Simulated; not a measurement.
# Sb: the effect of functional

The system is Sb.

```
Sb
1.0
     3.39868    0.00000    0.00000
    -1.69934    2.94334    0.00000
     0.00000    0.00000    5.54214
Sb
2
Direct
  0.66667 0.33333 0.75000
  0.33333 0.66667 0.25000
```

This isn't the form of Sb at room conditions, which is rhombohedral.

The cell isn't the ideal one: volume scaled by 1.04.

Alike in all runs:

| Quantity | Value |
| --- | --- |
| Program | unnamed code |
| Task | single point |
| Potentials or basis | all-electron LAPW, scalar-relativistic |
| Cutoff | 151 eV (chosen from the basis error) |
| Basis error allowed | 0.001 eV/atom |
| k mesh | 9 × 9 × 5 |
| Occupations | fermi-dirac, width 0.05 eV |
| Spin | no spin polarisation |

One run gave: pressure -4.8 GPa. Which functional did it use?
A. LDA
B. r2SCAN
C. PBEsol

A.

| functional | pressure (GPa) |
| --- | --- |
| LDA | -4.8 |
| PBEsol | -3.7 |
| r2SCAN | -1.6 |

Time and hardware: 3 timed runs behind this (inputs of 2 atoms) took 4.2 to 5.7 s of wall time each, on one thread of Intel Xeon Platinum 8488C (Sapphire Rapids). The hosts were shared, and the program was a development build.
